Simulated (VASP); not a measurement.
A run of VASP 6.6.1 is set up as follows.

INCAR

```
SYSTEM = SiRu
PREC = Accurate
ENCUT = 520
EDIFF = 1E-6
ISMEAR = 0
SIGMA = 0.1
LREAL = .FALSE.
LASPH = .TRUE.
NELM = 60
ALGO = Normal
ISIF = 2
LWAVE = .FALSE.
LCHARG = .FALSE.
GGA = CA
NBANDS = 16
```

File KPOINTS:

```
Automatic mesh
0
G
  6 6 6
  0 0 0
```

Contents of POSCAR:

```
SiRu
1.0
    2.9161240700      0.0000000000      0.0000000000
    0.0000000000      2.9161240700      0.0000000000
    0.0000000000      0.0000000000      2.9161240700
Si Ru
1 1
Direct
    0.5000000000      0.5000000000      0.5000000000
    0.0000000000      0.0000000000      0.0000000000
```

Potentials or basis: VASP PAW LDA potentials, release 64 (Si, Ru_pv).

Command:

```bash
$ cat potpaw_LDA.64/Si/POTCAR potpaw_LDA.64/Ru_pv/POTCAR > POTCAR
$ mpirun -np 1 vasp_std > vasp.out
```

**Question.** Predict the band gap on the k mesh.

**Answer.** None (metal or under the smearing width).

**Question.** Predict the pressure.

**Answer.** -5.2 GPa.

Run time: the LDA single point behind this (2 atoms in its input) took 3.8 s on one MPI rank of Intel Xeon 6975P-C (Granite Rapids). The host was shared, so the time is rough.
